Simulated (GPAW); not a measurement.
Input of a GPAW 26.7.0 run:

File run.py:

```python
from ase.eos import EquationOfState
from ase.io import Trajectory, read
from ase.units import GPa
from gpaw import GPAW, PW

atoms = read('SnSe2.xyz')

traj = Trajectory('eos.traj', 'w')
volumes, energies = [], []
for x in [0.94, 0.96, 0.98, 1.0, 1.02, 1.04, 1.06]:
    a = atoms.copy()
    a.set_cell(atoms.cell * x**(1 / 3), scale_atoms=True)
    calc = GPAW(mode=PW(600),
                xc='PBE',
                kpts={'size': (8, 8, 5), 'gamma': True},
                occupations={'name': 'fermi-dirac', 'width': 0.05},
                nbands=24,
                convergence={'density': 1e-05, 'energy': 1e-05},
                maxiter=150,
                txt=f'eos-{x:.2f}.txt')
    a.calc = calc
    energies.append(a.get_potential_energy(force_consistent=True))
    volumes.append(a.get_volume())
    p = -a.get_stress()[:3].mean() / GPa
    calc.write(f'eos-{x:.2f}.gpw')
    traj.write(a)
    print(f'{x:.2f} {volumes[-1]:10.4f} A^3 {energies[-1]:14.6f} eV {p:9.3f} GPa', flush=True)

v0, e0, B = EquationOfState(volumes, energies, eos='birchmurnaghan').fit()
print(f'V0 = {v0:.4f} A^3, E0 = {e0:.6f} eV, B0 = {B / GPa:.2f} GPa')
```

Contents of SnSe2.xyz:

```xyz
3
Lattice="3.8110000000 0.0000000000 0.0000000000 -1.9055000000 3.3004228138 0.0000000000 0.0000000000 0.0000000000 6.1360000000" Properties=species:S:1:pos:R:3 pbc="T T T"
Sn     0.0000000000      0.0000000000      0.0000000000
Se     1.9055000002      1.1001409378      4.6081360000
Se    -0.0000000002      2.2002818760      1.5278640000
```

Potentials or basis: GPAW PAW data sets (gpaw-data 1.2.1), pw.

Run with:

```bash
$ OMP_NUM_THREADS=1 python run.py
```

Q: Predict the equilibrium volume.

A: 27.79 Å³/atom (rough: see the caveat).

Q: Predict the bulk modulus at fixed shape and positions.

A: 58 GPa (rough).

Energy against volume, from the lowest point:
| volume (Å³/atom) | energy (meV/atom) |
| --- | --- |
| 24.182 | 107.97 |
| 24.697 | 75.71 |
| 25.212 | 49.99 |
| 25.726 | 30.12 |
| 26.241 | 15.52 |
| 26.755 | 5.64 |
| 27.270 | 0.00 |

Caveat: the minimum lies near or beyond the end of the volumes run; the cell was scaled at fixed shape and fractional positions, which overstates the stiffness of a crystal with free parameters, most of all of layers and chains; this functional lacks dispersion, which binds the layers, so the pressure and a relaxed spacing across them are unreliable.

The PBE equation of state behind this (3 atoms in its input) took 5.4 min on one thread of Arm Neoverse V1. The host was shared with other jobs, which can slow a run.
